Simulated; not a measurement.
The system is BeSe.

```
CELL_PARAMETERS angstrom
0.00000 2.53500 2.53500
2.53500 0.00000 2.53500
2.53500 2.53500 0.00000
ATOMIC_POSITIONS crystal
Se 0.75000 0.75000 0.75000
Be 0.00000 0.00000 0.00000
```

| Item | Value |
| --- | --- |
| Program | unnamed code |
| Task | relaxation of cell and atoms |
| Functional | PBEsol |
| Potentials or basis | built-in PAW |
| Cutoff | 420 eV (not typed: the program's choice for these potentials) |
| k mesh | 9 × 9 × 9 |
| Occupations | fermi-dirac, width 0.05 eV |
| Spin | no spin polarisation |

At the start: volume 16.29 Å³/atom.

Question: Where does the relaxation end?

Answer: It ends after 4 steps and the volume is 16.86 Å³/atom (+3.5 %); space group F-43m (No. 216, to 0.05 Å).

Step by step:
| step | energy change (eV) | largest force (eV/Å) | volume (Å³) |
| --- | --- | --- | --- |
| 1 | 0.0000 | 0.0000 | 32.58 |
| 2 | -0.0096 | 0.0000 | 33.45 |
| 3 | -0.0101 | 0.0000 | 33.71 |
| 4 | -0.0103 | 0.0000 | 33.71 |

Final structure:
```cif
data_structure
_symmetry_space_group_name_H-M 'P 1'
_symmetry_Int_Tables_number 1
_cell_length_a 3.6261
_cell_length_b 3.6261
_cell_length_c 3.6261
_cell_angle_alpha 60.000
_cell_angle_beta 60.000
_cell_angle_gamma 60.000
_cell_volume 33.71
loop_
_atom_site_label
_atom_site_type_symbol
_atom_site_fract_x
_atom_site_fract_y
_atom_site_fract_z
_atom_site_occupancy
Se1 Se 0.75000 0.75000 0.75000 1
Be1 Be 0.00000 0.00000 0.00000 1
```

Caveat: the plane-wave basis is chosen anew once the cell has moved, so the energies of steps on either side of that aren't comparable; the PAW data sets come from PBE, with cores solved anew for the run's functional, which leaves a small shift of forces and pressure.

Run time: the PBEsol cell relaxation behind this (2 atoms in its input) took 3.3 s (wall time) on 2 threads of Arm Neoverse V2, with a peak memory of 0.31 GiB. Launch command: `dft run input.yaml --threads 2 --pin off --max-ram 5632MiB --backend cpu --events-out ev --progress --plain --runs-dir out`. The host was shared with other jobs. The program was a development build.
